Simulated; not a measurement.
AgAu: equation of state with r2SCAN

Crystal: AgAu.

```
CELL_PARAMETERS angstrom
2.93517 0.00000 0.00000
-1.46758 2.54193 0.00000
0.00000 0.00000 4.69691
ATOMIC_POSITIONS crystal
Au 0.66667 0.33333 0.00000
Ag 0.00000 0.00000 0.50000
```

The cell comes from a database or a generator and needn't be the stable form of this composition.

```yaml
Program: an electronic-structure code
Task: equation of state
Functional: r2SCAN
Potentials_or_basis: all-electron LAPW, scalar-relativistic
Basis_error_allowed: 0.001 eV/atom
k_mesh: 10 × 10 × 6
Occupations: fermi-dirac, width 0.05 eV
Spin: no spin polarisation
```

```json
{"Equilibrium volume": "17.48 Å³/atom", "Bulk modulus at fixed shape and positions": "125 GPa", "Pressure derivative of the bulk modulus": "5.7"}
```

Energy against volume, from the lowest point:
```csv
volume (Å³/atom),energy (meV/atom)
16.470,25.60
16.821,10.35
17.171,2.09
17.522,0.00
17.872,3.29
18.223,11.27
18.573,23.34
```

All runs of the series together: 6.3 min on 1 thread of Intel(R) Xeon(R) Processor @ 2.70GHz (shared host).

Caveat: the cell was scaled at fixed shape and fractional positions, which overstates the stiffness of a crystal with free parameters, most of all of layers and chains. Spin-orbit coupling is left out, which matters for the levels of Au.
